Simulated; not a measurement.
**EuAl₂Si₂**

The computed numbers are results of PBE, scalar-relativistic (collinear spin) in a plane-wave PAW code at 420 eV, Γ-centred 8×8×4 mesh, 0.05 eV Gaussian smearing. The datasets are the program's generated set soft_2.

```cif
data_structure
_symmetry_space_group_name_H-M 'P 1'
_symmetry_Int_Tables_number 1
_cell_length_a 4.1948
_cell_length_b 4.1948
_cell_length_c 7.0104
_cell_angle_alpha 90.000
_cell_angle_beta 90.000
_cell_angle_gamma 120.000
_cell_volume 106.83
loop_
_atom_site_label
_atom_site_type_symbol
_atom_site_fract_x
_atom_site_fract_y
_atom_site_fract_z
_atom_site_occupancy
Eu1 Eu 0.00000 0.00000 0.00000 1
Al1 Al 0.33333 0.66667 0.63369 1
Al2 Al 0.66667 0.33333 0.36631 1
Si1 Si 0.33333 0.66667 0.26514 1
Si2 Si 0.66667 0.33333 0.73486 1
```

The chain of runs began from a measured cell (COD), expanded in volume.

Magnetic state: ferromagnetic, site spin moments Eu 6.67 μB.

Cell and atoms are those of this level's equilibrium.

Path: Γ–M–K–Γ–A–L–H–A | L–M | H–K, with Γ = (0.000, 0.000, 0.000), M = (0.500, 0.000, 0.000), K = (0.333, 0.333, 0.000), A = (0.000, 0.000, 0.500), L = (0.500, 0.000, 0.500), H = (0.333, 0.333, 0.500) in reciprocal vectors of the calculation's cell.

Bands as a text map, energy in eV from the Fermi level (dashes), each leg drawn with the same width, + spin up, o spin down, # both:
```
  3.71 |  #+  ###oo###  o+o+     #++++#oo      o#o #o   ++     #### oooo#  
  3.43 | # o o+  #   #oooooo#   #+ #o#o#+     o+++###o##oo    o#   #++++ #o
  3.14 | o +##    ##oo####+## o#+ #  ##+o    o#  o o++ o#    o#     #   ++#
  2.86 |###oo#   #+###+#+o# ###  #     o#oooo#  +   ##+#  ooo+       #   o+
  2.57 |#o#o# #+#   ++ ##+o# #oo#    + +++# #+  o    #o#+  o+    ++   # o+ 
  2.29 |+#o#ooooooooo   # +##+++    + ##  +#+  +      ++o+#+    #oo    #+  
  2.00 |o#++++++++++#oo#o# +#ooo++++ o# +  #oo o      o o #oooo##++   o+#oo
  1.71 | +#          ++ + # +  #oooooo #oo#+++#oo    o+#+o+++++#     o+  ++
  1.43 |##         #     oo####++++  +  o+    o++#oo#+  #     #    o#+     
  1.14 |                 +         ++   ++   +  o+++oo## +   #     +       
  0.86 |+##       #       ++#+        oo o+++oo#+   ++  # ++#              
  0.57 |#  o                +##+     #++o o oo+            o               
  0.29 | +++o    #         ++  ######   +#oo#+           #oo               
  0.00 |##+++#+++--------++#####+++++++++++++++-----++++++++##+++++--------
 -0.29 |+##+++###+++++++++++#++###++++++++++++++++++++++++++++#####++++++++
 -0.57 |++#o  +++         o+#+++# oo  o    o              oo  +++++        
 -0.86 | ++#o            o+#+  +++++##+#ooo#ooo        o###oo              
 -1.14 |  o #o           +o      o oo+  #+++#++o    ooo+#o+++#o            
 -1.43 |  +  ##oo       # +o   o###++#oo+    o +#  o++# #+   +####o        
 -1.71 |###  +o++##o   o # +###+  +  ##+     +o  #o+ #+##     +o  +ooo     
 -2.00 | # #  +   o######  #       o  +#      +oo#+o   #       +o  +++##oo#
 -2.29 |   +##o######++o  # #      +## +#     o++  +### o#     o###    o#++
 -2.57 |      +##+++   +  #             +#####+#o  o    + #########   #+   
 -2.86 |  # # #  o      ##            #    +#   +oo+ #    ++       oo#     
 -3.14 |     #   +         #        ##o      #o  ++    ###         ++      
 -3.43 |          #      #         #  +#      +o    # o+                   
 -3.71 |   #       o    #         #    #o      +#  #  +                    
 -4.00 |    ##     +o    ##      o      +        ##  ##            ###     
        Γ      M      K      Γ      A      L      H      AL       MH      K
```

Question: By these bands, is it a metal or an insulator, and if it has a gap, where are the band edges on this path?

Answer: A metal: bands cross the Fermi level.

Run time: 25 s on 4 threads of Arm Neoverse V2 (shared host), peak memory 0.79 GiB.

Without a U the 4f levels of Eu lie too near the Fermi level, so their share of the states there, and what hangs on it, is overstated. No spin–orbit coupling, a notable omission for heavy elements. The run wasn't fully tested for a lower electronic state. Site moments are of spin, integrated over atomic spheres.
